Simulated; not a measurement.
Input and command of a calculation (plane waves; scalar-relativistic PAW potentials unless the input names others):

```yaml
crystal:
  lattice:
    - [3.9749643228, 0.0, 0.0]
    - [-1.9874821614, 3.4424200824, -4.50491e-05]
    - [0.0, 2.294900739, 3.4419062964]
  atoms:
    - { symbol: In, position: [-0.0035523101, -0.0071046203, 0.010665146] }
    - { symbol: P, position: [0.7535523101, 0.5071046203, 0.739334854] }
basis:
  ecutwfc: 420
kpoints:
  mp_grid: { grid: [9, 9, 10] }
hamiltonian:
  xc: lda
scf:
  occupations: { method: methfessel_paxton, width: 1.0 }
  max_iter: 60
output:
  forces: true
  eigenvalues: true
  stress: true
```

```bash
dft run input.yaml --threads 4 --pin off --max-ram 8192MiB --backend cpu --events-out ev --progress --plain --runs-dir out
```

Abridged log:
```
Warning: 4 symmetry operations that the atoms keep within the bar at which the run's group was sought (crystal.symmetry.tolerance 1.0e-5, or twice it) were not taken beside the 2 unitary ones that the detection took (of a slab, those that keep its plane). ...
Basis set: ecut = 420 eV, 923 PW (Γ)
Bands: 15, of which v1, the nominal top of the filled ones, is band 9 counted from 1 (8 counted from 0)
Symmetry: 2 space group operations
k-points: 230 of 810 (time reversal used)
SCF iter   1: F=—  HF=-6183.476390 eV  |F-HF|=—  |Δ(HF+E_count)|=         —  Δρ=7.90e-3  dr2=2.81e-2  ethr=1.77e-3  ⟨swp⟩=5.5  Hψ=19842  notcnv=0
SCF iter   2: F=—  HF=-6183.469268 eV  |F-HF|=—  |Δ(HF+E_count)|=   7.12e-3  S|Δr|=    0.00e0  Δρ=4.40e-3  dr2=9.53e-3  ethr=1.56e-4  ⟨swp⟩=1.2  Hψ=5410  notcnv=0
SCF iter   3: F=—  HF=-6183.469325 eV  |F-HF|=—  |Δ(HF+E_count)|=   5.73e-5  S|Δr|=    0.00e0  Δρ=1.05e-3  dr2=3.41e-4  ethr=5.29e-5  ⟨swp⟩=2.7  Hψ=5663  notcnv=0
SCF iter   4: F=—  HF=-6183.469314 eV  |F-HF|=—  |Δ(HF+E_count)|=   1.14e-5  S|Δr|=    0.00e0  Δρ=6.58e-4  dr2=1.58e-4  ethr=1.89e-6  ⟨swp⟩=2.0  Hψ=5492  notcnv=0
SCF iter   5: F=—  HF=-6183.469262 eV  |F-HF|=—  |Δ(HF+E_count)|=   5.14e-5  S|Δr|=    0.00e0  Δρ=2.12e-4  dr2=2.37e-5  ethr=8.80e-7  ⟨swp⟩=2.1  Hψ=4856  notcnv=0
SCF iter   6: F=—  HF=-6183.469259 eV  |F-HF|=—  |Δ(HF+E_count)|=   3.43e-6  S|Δr|=    0.00e0  Δρ=8.10e-5  dr2=3.27e-6  ethr=1.32e-7  ⟨swp⟩=2.6  Hψ=5687  notcnv=0
SCF iter   7: F=—  HF=-6183.469258 eV  |F-HF|=—  |Δ(HF+E_count)|=   5.74e-7  S|Δr|=    0.00e0  Δρ=1.79e-5  dr2=1.47e-7  ethr=1.82e-8  ⟨swp⟩=2.8  Hψ=6097  notcnv=0
SCF iter   8: F=-6183.469258 eV  HF=-6183.469258 eV  |F-HF|=7.73e-10  |Δ(HF+E_count)|=   3.79e-8  S|Δr|=    0.00e0  Δρ=2.33e-6  dr2=3.22e-9  ethr=5.56e-10  ⟨swp⟩=9.0  Hψ=20207  notcnv=0
SCF 1 converged in 8 iterations: F = -6183.469258 eV  dr2 = 3.22e-9
SCF converged after 8 iterations
Stability not checked: this state was not tested for a lower state beside it, because cold or Methfessel-Paxton smearing, or corrected tetrahedra, fill the levels in a way that the test cannot read (fill_not_monotonic; see scf.lower_state_search)
Free energy (F): -6183.469258 eV
Harris-Foulkes:  -6183.469258 eV  (|F-HF|=7.73e-10)
Internal energy: -6183.564130 eV  (E = F + TS)
E sigma→0 (E₀):  -6183.492976 eV
Entropy (-TS):   0.094872 eV (47.436 meV/atom)
Fermi energy:    8.056100 eV
Step filling:    the computed levels leave a gap of 0.5574 eV = 0.6 smearing widths at the electron count; against every level under it full and every level over it empty, smearing changes F+E_penalty+E_count by +23.478 meV and its σ→0 estimate by -0.240 meV
--- Forces (eV/Å), atoms counted from 1 ---
  atom   1  In     0.00000000    -0.00033363    -0.00965296
  atom   2  P      0.00000000     0.00033391     0.00965101
--- Stress (GPa, compression-positive) ---
        5.572121       0.000000       0.000000
        0.000000       5.574803       0.002707
        0.000000       0.002707      -0.387480
  P = ⅓ Tr σ = 3.5865 GPa (35.865 kbar)
```

Problem. What is wrong with this input?

Solution. The fault is a smearing of electronvolts (scf.occupations: {"method": "gaussian", "width": 0.1} → {"method": "methfessel_paxton", "width": 1.0}, the first being the value of the sound run). Setting it back cures it. The run converged all the same, with an energy at zero smearing 0.13 meV/atom below the reference's, pressure 3.59 GPa, largest force 0.010 eV/Å, gap on the mesh 0.56 eV, so convergence alone doesn't show that an input is right. A reference run on usual settings, whose relaxation ended at this geometry, converged, and the end of its own relaxation has pressure 3.78 GPa, largest force 0.000 eV/Å, gap on the mesh 0.56 eV (its cell was held, or driven to that pressure on purpose).

It took 3.9 s on 4 threads of Arm Neoverse V2 (shared host), peak memory 0.47 GiB.